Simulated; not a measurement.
A plane-wave DFT run (scalar-relativistic PAW potentials unless the input names others): input and command.

```yaml
crystal:
  lattice:
    - [5.96922142, 0.0, 0.0]
    - [-2.98461071, 5.16949739, 0.0]
    - [0.0, 0.0, 8.71233169]
  atoms:
    - { symbol: Mg, position: [0.0, 0.0, 0.0] }
    - { symbol: H, position: [0.3333333333, 0.6666666667, 0.4359315678] }
    - { symbol: H, position: [0.6666666667, 0.3333333333, 0.5640684322] }
    - { symbol: O, position: [0.3333333333, 0.6666666667, 0.2257713676] }
    - { symbol: O, position: [0.6666666667, 0.3333333333, 0.7742286324] }
basis:
  ecutwfc: 420
kpoints:
  mp_grid: { grid: [12, 12, 6] }
hamiltonian:
  xc: pbe
  dispersion: d3bj
scf:
  occupations: { method: gaussian, width: 0.05 }
  max_iter: 60
output:
  forces: true
  eigenvalues: true
  stress: true
```

```bash
dft run input.yaml --threads 2 --pin off --max-ram 5120MiB --backend cpu --events-out ev --progress --plain --runs-dir out
```

Abridged log:
```
Pseudopotentials: kind: paw
Pseudopotential: Mg, paw, valence charge 10, recommended cutoff 420 eV (normal)
Pseudopotential: H, paw, valence charge 1, recommended cutoff 420 eV (normal)
Pseudopotential: O, paw, valence charge 6, recommended cutoff 420 eV (normal)
Functional definition: PBE
Crystal: 5 atoms, lattice volume = 268.844 Å³
Basis set: ecut = 420 eV, 5273 PW (Γ), exchange–correlation on 80×80×120 points (8 copies of the dense FFT grid, shifted against one another)
Bands: 17, of which v1, the nominal top of the filled ones, is band 12 counted from 1 (11 counted from 0)
Symmetry: 12 space group operations
Space group: P-3m1 (ITA 164), of the structure as read, at distance tolerance 6.5e-5 Å
k-points: 100 of 864
Initial density: superposition of atomic densities (neutral atoms: chi_scale 0, normalization atom), corrected by the library's trained network
Initial wavefunctions: pseudopotential atomic-orbital guess
Functional: x = pbe(κ = 0.804, μ = 0.21951497), c = pbe(β = 0.06672455)
SCF iter   1: F=—  HF=-3076.901591 eV  |F-HF|=—  |Δ(HF+E_count)|=         —  Δρ=1.73e-2  dr2=2.35e0  ethr=1.77e-3  ⟨swp⟩=5.7  Hψ=9285  notcnv=0
SCF iter   2: F=—  HF=-3076.876271 eV  |F-HF|=—  |Δ(HF+E_count)|=   2.53e-2  Δρ=2.84e-2  dr2=3.18e0  ethr=1.77e-3  ⟨swp⟩=3.0  Hψ=3592  notcnv=0  defer=89
SCF iter   3: F=—  HF=-3076.678771 eV  |F-HF|=—  |Δ(HF+E_count)|=   1.98e-1  Δρ=1.28e-2  dr2=2.82e-1  ethr=1.77e-3  ⟨swp⟩=2.1  Hψ=2630  notcnv=0  defer=89
SCF iter   4: F=—  HF=-3076.644514 eV  |F-HF|=—  |Δ(HF+E_count)|=   3.43e-2  Δρ=4.31e-3  dr2=5.16e-2  ethr=1.18e-3  ⟨swp⟩=2.2  Hψ=2776  notcnv=0  defer=68
SCF iter   5: F=—  HF=-3076.636222 eV  |F-HF|=—  |Δ(HF+E_count)|=   8.29e-3  Δρ=1.12e-3  dr2=4.97e-3  ethr=2.15e-4  ⟨swp⟩=2.5  Hψ=2525  notcnv=0  defer=68
SCF iter   6: F=—  HF=-3076.637105 eV  |F-HF|=—  |Δ(HF+E_count)|=   8.82e-4  Δρ=3.80e-4  dr2=5.80e-4  ethr=2.07e-5  ⟨swp⟩=2.1  Hψ=1854  notcnv=0  defer=68
SCF iter   7: F=—  HF=-3076.637116 eV  |F-HF|=—  |Δ(HF+E_count)|=   1.15e-5  Δρ=1.92e-4  dr2=1.43e-4  ethr=2.42e-6  ⟨swp⟩=1.0  Hψ=1632  notcnv=0  defer=68
SCF iter   8: F=—  HF=-3076.637108 eV  |F-HF|=—  |Δ(HF+E_count)|=   8.04e-6  Δρ=4.47e-5  dr2=6.82e-6  ethr=5.95e-7  ⟨swp⟩=1.0  Hψ=1632  notcnv=0  defer=68
SCF iter   9: F=—  HF=-3076.637139 eV  |F-HF|=—  |Δ(HF+E_count)|=   3.10e-5  Δρ=2.67e-5  dr2=3.97e-6  ethr=2.84e-8  ⟨swp⟩=1.2  Hψ=1785  notcnv=0  defer=67
SCF iter  10: F=-3076.637139 eV  HF=-3076.637139 eV  |F-HF|=5.96e-8  |Δ(HF+E_count)|=   2.39e-7  Δρ=3.13e-6  dr2=7.81e-8  ethr=4.17e-10  ⟨swp⟩=8.4  Hψ=7533  notcnv=0
SCF 1 converged in 10 iterations: F = -3076.637139 eV  dr2 = 7.81e-8
SCF converged after 10 iterations
Free energy (F): -3076.637139 eV
Harris-Foulkes:  -3076.637139 eV  (|F-HF|=5.96e-8)
Internal energy: -3076.630896 eV  (E = F + TS)
E sigma→0 (E₀):  -3076.634018 eV
Entropy (-TS):   -0.006243 eV (-1.249 meV/atom)
Fermi energy:    -4.144825 eV
  E_disp       = -0.166905  (pairwise vdW)
--- Forces (eV/Å), atoms counted from 1 ---
  atom   1  Mg     0.00000000     0.00000000     0.00000000
  atom   2  H      0.00000000     0.00000000    -3.91766191
  atom   3  H      0.00000000     0.00000000     3.91766191
  atom   4  O      0.00000000     0.00000000     3.24279230
  atom   5  O      0.00000000     0.00000000    -3.24279230
--- Stress (GPa, compression-positive) ---
       -2.229706       0.000000       0.000000
        0.000000      -2.229706       0.000000
        0.000000       0.000000     -10.417914
  P = ⅓ Tr σ = -4.9591 GPa (-49.591 kbar)
```

Task: The run was meant for a cell not far from equilibrium. What should be changed?

Result: The fault is a lattice typed in bohr (lattice vectors times 1.890). Setting it back cures it. The run converged all the same, with an energy at zero smearing 3.6 eV/atom above the reference's, pressure -4.96 GPa, largest force 3.918 eV/Å, no gap on the mesh, so convergence alone doesn't show that an input is right. A reference run of the cell with lattice vectors 3.1588 0.0000 0.0000; -1.5794 2.7356 0.0000; 0.0000 0.0000 4.6104 Å and the atoms in their places converged with pressure -0.01 GPa, largest force 0.001 eV/Å, gap on the mesh 4.50 eV.

Time: 12 s on 2 threads of Intel(R) Xeon(R) Platinum 8259CL CPU @ 2.50GHz (Skylake/Cascade Lake), on a shared host, peak memory 0.73 GiB.